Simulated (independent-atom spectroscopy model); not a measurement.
## Photoelectron survey of K₄ZnAs₂

Material: K₄ZnAs₂, density 2.404 g/cm³ (from a cell in the Crystallography Open Database). Peak areas are calculated for a homogeneous solid (computed cross sections, dipole angular factors, TPP-2M paths, tabulated binding energies of the elements, no chemical shifts). The TPP-2M gap parameter is set to 0, which shortens the paths if the solid is an insulator. At this photon energy non-dipole terms are ignored and TPP-2M is extrapolated. Listed are full shells bound by more than 14 eV, with kinetic energy above 150 eV and area above 1 % of the strongest (a doublet is listed only if both partners pass the cuts on binding and kinetic energy, and then whole if its stronger partner passes 1 %); Auger lines and the 2s levels of N, O and F are left out, and shallow levels are bands in real solids.

Conditions: photon energy 2984.3 eV, 54.7° between source and analyser.

```
binding energy (eV)  assignment  relative intensity
               18.3        K 3p                 3.4
               34.8        K 3s                 4.8
               41.7       As 3d                 5.9
               88.6    Zn 3p3/2                 5.9
               91.4    Zn 3p1/2                 3.1
              139.8       Zn 3s                 5.0
              141.2    As 3p3/2                17.9
              146.2    As 3p1/2                 9.5
              204.7       As 3s                13.0
              294.6     K 2p3/2                21.1
              297.3     K 2p1/2                10.9
              378.6        K 2s                35.6
             1021.8    Zn 2p3/2                37.9
             1044.9    Zn 2p1/2                19.9
             1196.2       Zn 2s                22.3
             1323.6    As 2p3/2               100.0
             1359.1    As 2p1/2                52.1
             1527.0       As 2s                46.0
```

Question: How do the shares of the listed intensity compare with the atomic fractions?

Answer: As: 59.0 % of the intensity, 28.6 % of the atoms; Zn: 22.7 % of the intensity, 14.3 % of the atoms; K: 18.3 % of the intensity, 57.1 % of the atoms. Subshell cross sections and mean free paths differ from peak to peak.
